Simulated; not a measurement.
**Compressing NaCuTe: a fit and a missing row**

NaCuTe, P4/nmm, a = 4.361 Å, c = 7.110 Å. The structure is a COD entry; whether it is the stable form wasn't checked. The program: r2SCAN, PAW, 500 eV, Γ-centred 6×6×4 mesh on 6 atoms, Gaussian smearing 0.02 eV; no spin polarisation. Shape and atoms are relaxed at each volume; pressure is positive in compression.

| V (Å³/atom) | P (GPa) |
| --- | --- |
| 21.182 | ? |
| 21.858 | 1.22 |
| 22.534 | -0.01 |
| 23.210 | -1.02 |
| 23.886 | -1.83 |

Problem. Take V0 = 22.534 Å³/atom, count pressures from its P0 = -0.01 GPa, fit the third-order Birch–Murnaghan form to the other rows, and predict the missing pressure.

Solution. With the Eulerian strain f = ½[(V0/V)^(2/3) − 1] and y = (P − P0)/[3f(1 + 2f)^(5/2)], the form is the line y = B0 + 1.5 B0 (B0′ − 4) f. Rows (f, y): 0.01026, 38.0; -0.00976, 36.2; -0.01905, 35.1. Means f = -0.006183, y = 36.433; Σ(Δf)² = 0.0004487, ΣΔfΔy = 0.04375; the slope is their ratio. y = 37.04 + 97.50 f GPa, so B0 = 37.0 GPa and B0′ = 4 + 2 × (97.50)/(3 × 37.04) = 5.75. At V = 21.182, f = 0.02106, y = 39.09 and P = 2.73 GPa. The run gave 2.69 GPa, so the fit is 0.04 GPa too high, a small miss on the scale of the series. The form still works here, 33 % of the fitted range beyond its end.

Cost: 5 runs of about 9.3 core-minutes in all, on Arm Neoverse V2 (shared hosts).